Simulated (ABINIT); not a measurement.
Crystal: AlAs.

```
As Al
1.0
     0.00000    2.83040    2.83040
     2.83040    0.00000    2.83040
     2.83040    2.83040    0.00000
As Al
1 1
Cartesian
  4.2456 4.2456 4.2456
  0.0000 0.0000 0.0000
```

Program: ABINIT 10.8.3 (patched build). Alike in all runs: cell as given; smearing fermi-dirac 0.05 eV. Hardware: 1 thread of Arm Neoverse V1, on a shared host.

Order these runs on this cell by their wall time, lowest first.
A. task single point; level r2SCAN; potentials or basis JTH PAW PBE v2.0; spin off; k mesh 10 × 10 × 10; cutoff (eV) 653; fine-grid cutoff 1251.72 eV
B. task band structure; level PBEsol; potentials or basis JTH PAW PBE v2.0; spin off; k mesh 8 × 8 × 8; cutoff (eV) 544; fine-grid cutoff 1088.46 eV
C. task single point; level LDA; potentials or basis JTH PAW LDA v2.0; spin off; k mesh 10 × 10 × 10; cutoff (eV) 544; fine-grid cutoff 1088.46 eV
D. task single point; level LDA; potentials or basis JTH PAW LDA v2.0; spin off; k mesh 6 × 6 × 6; cutoff (eV) 544; fine-grid cutoff 1088.46 eV
E. task band structure; level LDA-PZ; potentials or basis JTH PAW LDA v2.0; spin SOC, no magnetisation; k mesh 8 × 8 × 8; cutoff (eV) 544; fine-grid cutoff 1088.46 eV

D (9.5 s), C (24 s), B (59 s), A (160 s), E (340 s).
